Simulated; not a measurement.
Bulk crystal (CaSi$_{2}$) after relaxation:

```
Ca Si
1.0
     3.88159    0.00000    0.00000
    -1.94080    3.36156    0.00000
     0.00000    0.00000    4.92696
Ca Si
1 2
Direct
  0.00000 0.00000 0.00000
  0.33333 0.66667 0.41480
  0.66667 0.33333 0.58520
```

Miller indices refer to the conventional cell of P-3m1 (No. 164), a = 3.882 Å, b = 3.882 Å, c = 4.927 Å, α = 90.00°, β = 90.00°, γ = 120.00°.

The (011) slab of 4 planes, 8.8 Å thick with 15 Å of vacuum as cut; outer planes CaSi2 (top) and CaSi2 (bottom).

All numbers below come from DFT r2SCAN, scalar-relativistic, plane waves, PAW. Cutoff 500 eV; k points 9×6×1 on the computed 12-atom cell (Γ-centred); Gaussian smearing, width 0.10 eV; no spin polarisation. The cell repeats along c with a dipole correction in the vacuum.

The work function read from the bulk's Fermi level differs by 0.30 eV, so the slab's middle doesn't match the bulk reference (too thin, or relaxed to another structure or magnetic state). Relaxation also shears the slab as a whole, so part of the moves and of the energy gained belongs to the bulk, not to the surface.

With the atoms at the bulk's places:

| Property | Result |
| --- | --- |
| Surface energy (mean of both faces) | 0.78 J/m² |
| Work function | 4.10 eV |

Task: What changes when all atoms relax within this surface cell and its symmetry?

Result: The energy falls by 0.090 J/m² a face, and the largest move is 0.35 Å.

For the relaxed slab, the surface energy (mean of both faces) is 0.69 J/m² and the work function is 3.98 eV.

```tsv
plane (bottom to top)	atoms	spacing to next, bulk (Å)	relaxed (Å)	change (%)	rumpling (Å)
1	CaSi2	2.777	2.779	+0.1	0.683
2	CaSi2	2.777	2.768	-0.3	0.438
3	CaSi2	2.777	2.779	+0.1	0.438
4	CaSi2				0.683
```

Wall-clock times, where recorded: r2SCAN cell relaxation (3 atoms), 43 s; r2SCAN single point (2 runs, 3 to 12 atoms), 22 s to 1.9 min each; r2SCAN relaxation (12 atoms), 12 min. They ran on one thread (processor not recorded). The times give a sense of scale, and aren't a controlled comparison. The program was a development build.
